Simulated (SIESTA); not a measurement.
Crystal: MnSe.

```
CELL_PARAMETERS angstrom
0.00000 2.73429 2.73429
2.73429 0.00000 2.73429
2.73429 2.73429 0.00000
ATOMIC_POSITIONS crystal
Se 0.50000 0.50000 0.50000
Mn 0.00000 0.00000 0.00000
```

The cell is a database's computed one.

Base run:

```yaml
Program: SIESTA 5.4.2
Functional: PBE
Potentials_or_basis: PseudoDojo 0.4 standard (PBE files)
Basis: DZP (energy shift 0.002 Ry)
Grid_cutoff: 800 Ry
Energy_shift: 0.002 Ry
k_mesh: 8 × 8 × 8
Occupations: fermi-dirac, width 0.05 eV
Spin: collinear spin, ferromagnetic start
Starting_moments: "[0.0, 4.0] μB"
```

Its results: band gap on the k mesh none (metal or under the smearing width); pressure -0.3 GPa; net moment 4.79 μB per cell; site moments Se +0.06; Mn +4.73 μB.

Task: The run is repeated on the same cell with these changes: basis from DZP (energy shift 0.002 Ry) to SZ (energy shift 0.01 Ry); energy shift from 0.002 Ry to 0.01 Ry. What comes out?

Result: Band gap on the k mesh 0.59 eV, indirect (least direct gap 0.95 eV); pressure -3.3 GPa; net moment 5.00 μB per cell; site moments Se +0.22; Mn +4.78 μB.

Caveats: the basis of atomic orbitals isn't converged, which shifts pressures, moduli and gaps; a cell with one magnetic atom can't hold antiferromagnetic order, which such compounds often take; semicore shells carry a single zeta, which can move pressures by several GPa and volumes by a few percent (some runs); semilocal functionals often make such compounds metallic where correlation or magnetic order opens a gap, which also shifts bond lengths (some runs); the basis has no polarisation orbitals (some runs); short orbitals over semicore shells can move pressures by several GPa (some runs).

Wall time of the runs with 2 atoms in the input: PBE band structure, 12 s on one thread of Arm Neoverse V2; PBE single point, 61 s on one thread of Arm Neoverse V1. Launch command of the longer: `siesta MnSe.fdf > MnSe.out 2>&1`. The times give a sense of scale, and aren't a controlled comparison. The hosts were shared with other jobs, which can slow a run.
